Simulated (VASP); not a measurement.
Te2Pt, 18 atoms in the cell. It takes space group P-3m1 (No. 164, trigonal). The conventional cell has a = 4.010 Å, b = 4.010 Å, c = 5.201 Å, α = 90.00°, β = 90.00°, γ = 120.00°. Pt (site symmetry -3m) has 6 Te at 2.66 Å as nearest neighbours. Te (site symmetry 3m) is surrounded by 3 Pt at 2.66 Å. 

```yaml
Program: VASP 6.6.1
Task: core levels
Functional: LDA
Potentials_or_basis: VASP PAW LDA potentials, release 64 (Pt, Te)
Cutoff: 520 eV
k_mesh: 5 × 5 × 3
Occupations: methfessel-paxton, width 0.1 eV
Spin: no spin polarisation
Further_INCAR_settings: ALGO = Fast; EDIFF = 1e-06; NELECT = 133.0
```

Potentials or basis: VASP PAW LDA potentials, release 64 (Pt, Te).

The run is started by

```console
$ cat potpaw_LDA.64/Pt/POTCAR potpaw_LDA.64/Pt/POTCAR potpaw_LDA.64/Te/POTCAR > POTCAR
$ mpirun -np 4 vasp_std > vasp.out
```

Hardware: 4 MPI ranks on Intel(R) Xeon(R) Platinum 8259CL CPU @ 2.50GHz (Skylake/Cascade Lake) (shared host).

**Question.** Estimate the wall time of this run.

**Answer.** Run time: 4.5 min on 4 MPI ranks on Intel(R) Xeon(R) Platinum 8259CL CPU @ 2.50GHz (Skylake/Cascade Lake), on a shared host, peak memory 0.62 GiB a rank. Counts: scf iterations 16, k points 12.
